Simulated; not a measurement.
**Bands of TePd**

```
Te Pd
1.0
     4.15210    0.00000    0.00000
    -2.07605    3.59582    0.00000
     0.00000    0.00000    5.67190
Te Pd
2 2
Direct
  0.33333 0.66667 0.25000
  0.66667 0.33333 0.75000
  0.00000 0.00000 0.00000
  0.00000 0.00000 0.50000
```

Atom numbers follow the list: Te1, Te2, Pd3, Pd4.

The cell is COD entry 9008909, as deposited and not checked against the literature; nothing was relaxed.

Spin polarisation is left out, and whether a magnetic state lies lower isn't shown here.

Spin–orbit coupling is left out, though it moves levels of the heavy atoms by tenths of an eV or more.

All numbers below come from an electronic-structure code, DFT, PBEsol, all-electron LAPW, scalar-relativistic.

Numerical set-up: a Γ-centred 11×11×7 k mesh, Fermi–Dirac smearing of 0.03 eV, basis error target 1 meV/atom, no spin polarisation.

Points in fractions of the reciprocal vectors of this cell: Γ (0, 0, 0), M (0.5, 0, 0), K (0.333, 0.333, 0), A (0, 0, 0.5), L (0.5, 0, 0.5), H (0.333, 0.333, 0.5). The path runs Γ–M–K–Γ–A–L–H–A–L. Energies are in eV from the Fermi level; (×n) counts levels within 4 meV of each other, which need not be degenerate by symmetry.

Q: Is there a gap?

A: none: bands cross the Fermi level, a metal.

Q: List the levels between -5 and 5 eV at the symmetry points.

A: 
Γ: -4.55, -3.72 (×2), -3.27 (×2), -2.21 (×2), -1.14 (×2), -0.31, 0.44, 1.75 (×2), 2.25, 3.25
M: -4.86, -4.46, -4.03, -3.88, -3.47, -3.07, -3.03, -2.86, -2.38, -2.22, -2.20, -1.61, 0.81, 2.21, 3.86, 3.90, 4.91, 4.92
K: -4.43 (×2), -3.89, -2.97 (×2), -2.94, -2.28 (×2), -2.23, -1.19 (×2), -0.52 (×2), 2.93
A: -4.66 (×4), -4.36 (×2), -3.15 (×4), -1.90 (×2), 0.81 (×4), 4.41 (×2)
L: -4.65 (×2), -4.07 (×2), -3.11 (×2), -2.85 (×2), -2.67 (×2), -0.48 (×2), 0.41 (×2), 3.31 (×2)
H: -4.40 (×2), -3.07 (×2), -3.02 (×2), -2.37 (×2), -2.00 (×2), 2.05 (×2)

Cost: the run behind this (4 atoms in its input) took 2.4 min on one thread of Arm Neoverse V2, with a peak memory of 0.82 GiB. Command: `dft run input.yaml --threads 1 --pin off --max-ram 4096MiB --backend cpu --events-out ev --progress --plain --runs-dir out`. The host was shared, and the program was a development build.
